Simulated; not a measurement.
TiBrO: experiment and calculation

**Measured values to compare with.**

From “Mott-Hubbard gap closure and structural phase transition in the oxyhalides TiOBr and TiOCl under pressure”, 2008, arxiv:0806.2396, for a powder of TiBrO at 300 K: bulk modulus 33.7 ± 0.8 GPa.

The runs below are set against these values where they give the same quantity.

Theory: DFT PBE+U+D3(BJ), scalar-relativistic, plane waves, PAW.

Cutoff 420 eV; k points 8×8×4 on the computed 6-atom cell (Γ-centred); Gaussian smearing, width 0.02 eV; U_eff Ti 4.00 eV on the d shells (Löwdin-orthogonalised atomic orbitals); collinear spin from starting moments 0.78 0.78 0 0 0 0 μB.

Relaxed structure, symmetry kept:

```
Ti Br O
1.0
     3.57567    0.00000    0.00000
     0.00000    3.80995    0.00000
     0.00000    0.00000    8.49875
Ti Br O
2 2 2
Direct
  0.00000 0.50000 0.11112
  0.50000 0.00000 0.88888
  0.50000 0.50000 0.33148
  0.00000 0.00000 0.66852
  0.50000 0.50000 0.95245
  0.00000 0.00000 0.04755
```

```json
{"Space group": "Pmmn (No. 59)", "Volume per atom": "19.30 Å³", "Kohn–Sham band gap": "2.25 eV, indirect from (0.229, 0.177, 0.000) to Γ", "Löwdin character of the top 1 eV of the valence band": "Br 4p 47 %, Ti 3d 42 %, O 2p 9 %", "Löwdin character of the lowest 1 eV of the conduction band": "Ti 3d 90 %", "Electron masses at the edge by Cartesian direction of the standard setting (m_e; degenerate bands sorted by energy; no spin-orbit coupling)": "x: 3.1; y: 0.68; z: over 30", "Hole masses at the edge by Cartesian direction of the standard setting (m_e; degenerate bands sorted by energy; no spin-orbit coupling)": "x: 1.2; y: 2.2; z: 6.0", "Bader charges (e)": "Ti (2 in the cell) 1.97, Br (2 in the cell) -0.62, O (2 in the cell) -1.35", "Total moment": "2.00 μB per cell", "Site moments (μB; atoms counted from 1 over the whole cell)": "Ti (atom 1) 0.71, Ti (atom 2) 0.71"}
```

The state reached may not be the lowest one.

Only this magnetic start was tried.

Measured bulk modulus of TiBrO: 33.7 GPa (300 K; powder; the paper above). This calculation gives 26 GPa (-21.9 %). The calculation is for 0 K without zero-point motion. Lattice constants aren't compared, since papers order the axes of such cells in different ways.

Cost: 11 runs of about 50 core-minutes in all, on Arm Neoverse V2 (shared hosts).